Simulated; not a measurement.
## How much do the gradients of AlCl3 with hydrogen replacing Cl depend on the method?

Cell: a supercell of AlCl3 (space group C2/m) built from a structure deposited in the COD, with the ions relaxed around the defect (PBE).

```xyz
32
Lattice="-1.9253 10.2340 5.8388 -1.9253 -10.2340 5.8388 7.8393 0.0000 -5.8388" Properties=species:S:1:pos:R:3 pbc="T T T"
Al    2.9945   -3.4312   -0.0411
Al    1.0502   -3.4470    5.8378
Al   -1.7808    1.8154    5.8778
Al   -1.9926   -8.5585    5.7934
Al    2.9545    3.3690   -0.0178
Al    0.8685    3.3471    5.8660
Al   -1.9058    8.4952    5.8286
Al   -1.8687   -1.6590    5.7925
H    -0.2071    2.1472    5.0817
Cl   -0.0563   -8.4210    4.4740
Cl    4.8831   -3.2609   -1.3840
Cl    2.9684   -3.3582    4.5241
Cl    4.0248    1.7808    1.2687
Cl    3.9242   -8.4675    1.3001
Cl    1.1127   -3.2889    1.3267
Cl   -0.8712   -3.2757    7.1380
Cl    4.0513   -1.7781    1.2515
Cl    4.0390    8.3634    1.3331
Cl   -0.9215    3.3952    7.3393
Cl    0.9852    3.2730    1.2666
Cl    0.0468   -1.8388    4.4909
Cl   -0.0090    8.3897    4.4810
Cl    2.7238    3.1377    4.4378
Cl    4.9330    3.3260   -1.3137
Cl    0.8161    0.0034    1.3168
Cl   -0.9860    0.0461    7.1542
Cl    3.7586    5.0703    1.3580
Cl    3.8302   -5.1450    1.2624
Cl    3.1296   -0.0672    4.4733
Cl    5.3154    0.1129   -1.4029
Cl    0.1949   -5.1425    4.4937
Cl    0.1342    5.0671    4.4891
```

Atoms are numbered from 1 in the order listed; like atoms form one site, named after its first atom.

First run. Level of theory: DFT, PBE, plane waves and PAW, scalar-relativistic, 420 eV cutoff, Γ-centred 3×3×3 k-points, Fermi–Dirac smearing 0.01 eV.

```
site  atom  V_zz (10²¹ V/m²)     η
 Al1     1              0.55  0.44
 Al3     3             -0.32  0.91
 Al5     5              0.57  0.48
 Al6     6             -0.38  0.62
   H     9              0.74  0.52
Cl10    10            -12.41  0.69
Cl11    11            -12.38  0.69
Cl14    14            -11.72  0.77
Cl17    17            -12.27  0.68
Cl19    19            -11.28  0.34
Cl21    21            -12.02  0.56
Cl23    23            -11.90  0.74
Cl29    29            -12.11  0.53
Cl30    30            -11.93  0.73
```

Second run. The same atoms and settings, except that the functional is r2SCAN and the cutoff is 500 eV.

Question: Given the first result, estimate the second.

Answer: 

```
site  atom    V_zz     η  change of V_zz
 Al1     1    0.55  0.45            0.00
 Al3     3   -0.34  0.94           -0.02
 Al5     5    0.57  0.48            0.00
 Al6     6   -0.40  0.65           -0.02
   H     9    0.76  0.48           +0.02
Cl10    10  -11.90  0.70           +0.51
Cl11    11  -11.87  0.70           +0.51
Cl14    14  -11.22  0.78           +0.50
Cl17    17  -11.77  0.68           +0.50
Cl19    19  -10.90  0.31           +0.38
Cl21    21  -11.51  0.56           +0.51
Cl23    23  -11.38  0.76           +0.52
Cl29    29  -11.61  0.52           +0.50
Cl30    30  -11.40  0.74           +0.53
```

The largest change of V_zz is on Cl30, from -11.93 to -11.40. In per cent, |V_zz| changes by 0 on Al, +3 on H, -4 to -3 on Cl (all sites that start above 0.5). The table leaves out 18 of the 32 sites, with |V_zz| up to 12.65; their tensors move by 0.50 at most along any direction. The statements above cover all sites.

The defect repeats with the cell of 32 atoms, so it feels its images: sites between two images don't show the values beside a lone defect, and zeros or small values of η there can come from the images' arrangement. Al and Cl carry a gradient in the pure host already, so the values there aren't the defect's effect alone.
For the second run: With these PAW files V_zz is typically within 2 to 3 % of all-electron values, but misses above 10 % occur on Al.

Timing: of two timed runs behind this (inputs of 32 atoms), the shorter took 5.1 min of wall time and the longer 6.4 min, on one thread of Intel Xeon 6975P-C (Granite Rapids). Launch command: `dft run input.yaml --threads 1 --pin off --max-ram 3072MiB --backend cpu --events-out ev --progress --plain --runs-dir out`. The machines were shared with other jobs. The program was a development build.
